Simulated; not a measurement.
Energy ranking of PPd3 structures

All numbers below come from an electronic-structure code, DFT PBE, scalar-relativistic, plane waves, PAW. Settings: cutoff 420 eV, Γ-centred meshes no coarser than 0.19 Å⁻¹ for metals and 0.3 Å⁻¹ for insulators (2π included), Gaussian smearing.

Temperature and zero-point effects are left out. Larger cells and other orderings weren't all tried, so the list isn't exhaustive. The k mesh leaves about 4 meV/atom of noise in metals. No run is spin-polarised.

```
#      started from       space group  atoms  V (Å³/atom)  ΔE (meV/atom)  gap on mesh (eV)
1     database cell     Pnma (No. 62)     16         15.0              0              0.00
2  BiF3 (D0_3) type   Fm-3m (No. 225)      4         14.8            381              0.00
3     a random cell  P6/mmm (No. 191)      4         16.0            548              0.00
4         ReO3 type   Pm-3m (No. 221)      4         22.6            602              0.00
```

The lowest structure: Space group Pnma (No. 62), orthorhombic, a = 6.027 Å, b = 7.545 Å, c = 5.261 Å. P has 6 Pd at 2.32–2.43 Å and 2 Pd at 2.62 Å; Pd on Wyckoff site c (4 atoms of the primitive cell) has 2 P at 2.32–2.33 Å; around Pd on Wyckoff site d (8 atoms of the primitive cell) lie 2 P at 2.35–2.43 Å and 1 P at 2.62 Å (next Pd at 2.82 Å). Its energy against the elements is -0.49 eV/atom. Formation energies are uncorrected and refer to the lowest elemental structures computed at the same level.

```cif
data_structure
_symmetry_space_group_name_H-M 'Pnma'
_symmetry_Int_Tables_number 62
_cell_length_a 6.0272
_cell_length_b 7.5449
_cell_length_c 5.2606
_cell_angle_alpha 90.000
_cell_angle_beta 90.000
_cell_angle_gamma 90.000
_cell_volume 239.22
loop_
_atom_site_label
_atom_site_type_symbol
_atom_site_symmetry_multiplicity
_atom_site_Wyckoff_symbol
_atom_site_fract_x
_atom_site_fract_y
_atom_site_fract_z
_atom_site_occupancy
P1 P 4 c 0.88113 0.25000 0.45769 1
Pd1 Pd 4 c 0.02743 0.25000 0.86733 1
Pd2 Pd 8 d 0.17391 0.06344 0.33542 1
```

The second: Space group Fm-3m (No. 225), cubic, a = 6.183 Å. P has 8 Pd at 2.68 Å and 6 Pd at 3.09 Å; around Pd on Wyckoff site b (1 atom of the primitive cell) lie 8 Pd at 2.68 Å and 6 P at 3.09 Å; Pd on Wyckoff site c (2 atoms of the primitive cell) has 4 P at 2.68 Å, 4 Pd at 2.68 Å and 6 Pd at 3.09 Å.

Timing: 8 of the runs behind this took 4.3 s to 3.4 min of wall time each (median 32 s), on 1 to 4 threads of various Intel Xeon processors (where recorded). Launch command of the longest: `dft run input.yaml --threads 1 --pin off --max-ram 2560MiB --backend cpu --events-out ev --progress --plain --runs-dir out`. Some hosts were shared, and the program was a development build.
